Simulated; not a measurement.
# Energy landscape near a TlBiTe2 structure

Theory: DFT PBEsol, scalar-relativistic, plane waves, PAW.

Plane waves to 420 eV, a k mesh through Γ of 9×9×9 on the computed 4-atom cell and Gaussian smearing (0.05 eV); no spin polarisation.

Reference cell:

```yaml
crystal:
  lattice:
    - [2.26333, 1.30674, 7.70588]
    - [-2.26333, 1.30674, 7.70588]
    - [0.00000, -2.61347, 7.70588]
  atoms:
    - { symbol: Tl, position: [0.00000, 0.00000, 0.00000] }
    - { symbol: Bi, position: [0.50000, 0.50000, 0.50000] }
    - { symbol: Te, position: [0.75000, 0.75000, 0.75000] }
    - { symbol: Te, position: [0.25000, 0.25000, 0.25000] }
```

Each variant moves atoms of this cell by the vectors given, if any (Å), and then applies a symmetric strain (tensor components, Cartesian axes). The reference cell isn't relaxed at this level. Energies are per atom at zero smearing, counted from the lowest variant. Pressure is positive in compression.

1. strain (xx yy zz yz xz xy, %) 0.99 0.99 -2.01 0.00 0.00 0.00; moves: Te3 (0.000, 0.000, -0.212); Te4 (0.000, 0.000, 0.212)
2. strain (xx yy zz yz xz xy, %) 3.06 5.06 5.53 -3.46 6.00 1.74; moves: Tl1 (-0.061, 0.035, -0.013); Bi2 (0.151, -0.087, 0.112); Te3 (-0.153, 0.088, -0.030); Te4 (0.063, -0.036, -0.068)
3. strain (xx yy zz yz xz xy, %) -1.32 -1.32 1.68 0.00 0.00 0.00; moves: Te3 (0.000, 0.000, -0.354); Te4 (0.000, 0.000, 0.354)
4. strain (xx yy zz yz xz xy, %) 0.52 0.52 6.52 0.00 0.00 0.00; moves: Te3 (0.000, 0.000, -0.141); Te4 (0.000, 0.000, 0.141)

Problem. Order the variants by energy, lowest first.

Solution. 1 (0.0 meV/atom), 4 (42.3 meV/atom), 2 (79.7 meV/atom), 3 (143.5 meV/atom).

Problem. Order them by pressure, highest first.

Solution. 3 (-1.72 GPa), 1 (-2.23 GPa), 2 (-3.28 GPa), 4 (-4.52 GPa).

Spin–orbit coupling is left out, which can shift energies with elements as heavy as these.

Timing: 4 timed runs behind this (PBEsol single point; inputs of 4 atoms) needed 20 s to 1.7 min of wall time each, on one thread (processor not recorded). Launch command: `dft run input.yaml --threads 1 --pin off --max-ram 1331MiB --backend cpu --events-out ev --progress --plain --runs-dir out`. The program was a development build.
